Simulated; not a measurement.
Runs of the program on TaP. Symmetry: I4_1md, No. 109, tetragonal system. Conventional cell: a = 3.325 Å, b = 3.325 Å, c = 11.401 Å, α = 90.00°, β = 90.00°, γ = 90.00°. Ta (site symmetry 2mm) is surrounded by 6 P at 2.53 to 2.54 Å. P (site symmetry 2mm) is surrounded by 6 Ta at 2.53 to 2.54 Å. The cell is a database's computed one.

```tsv
task	level	cell	cutoff (eV)	points for each segment of the path	gap on the mesh (eV)	pressure (GPa)	relaxed volume (Å³/atom)
relaxation of cell and atoms	PBEsol+D3(BJ)	relaxed	420	-	0.02	0.0	15.00
relaxation of cell and atoms	BLYP	relaxed	420	-	none	0.0	16.59
band structure	r2SCAN	as given	500	14	none	(a)	-
relaxation of cell and atoms	PBEsol+D4	relaxed	420	-	none	0.0	(b)
```

Alike in all rows: potentials or basis built-in PAW; no spin polarisation; k mesh 11 × 11 × 11; smearing fermi-dirac 0.05 eV.

Task: Fill in the values left out.

Result: (a) -0.3; (b) 15.27.

Caveats: the PAW data sets come from PBE, with cores solved anew for the run's functional, which leaves a small shift of forces and pressure; the plane-wave basis is chosen anew once the cell has moved, so the energies of steps on either side of that aren't comparable (some runs); spin-orbit coupling is left out, which moves the levels of the heavy elements (some runs); odd divisions of the mesh miss points on the zone boundary, where band edges often lie, so the gap on the mesh can be too wide (some runs); pairwise dispersion overbinds metals, which lowers pressure and volume (some runs).

A k mesh can miss the band edges, and the runs leave out spin-orbit coupling on Ta.

A gap of «none» marks a metal or a gap under the smearing width.

Runs at the PBE level aren't shown here.

Wall times with 4 atoms in the input: r2SCAN band structure, 59 s; PBEsol+D3(BJ) cell relaxation, 96 s; BLYP cell relaxation, 1.7 min; PBEsol+D4 cell relaxation, 1.7 min. They ran on one thread of Intel Xeon at 2.3 GHz. Launch command: `dft run input.yaml --threads 1 --pin off --max-ram 3584MiB --backend cpu --events-out ev --progress --plain --runs-dir out`. This isn't a like-for-like benchmark. The hosts were shared with other jobs. The program was a development build.
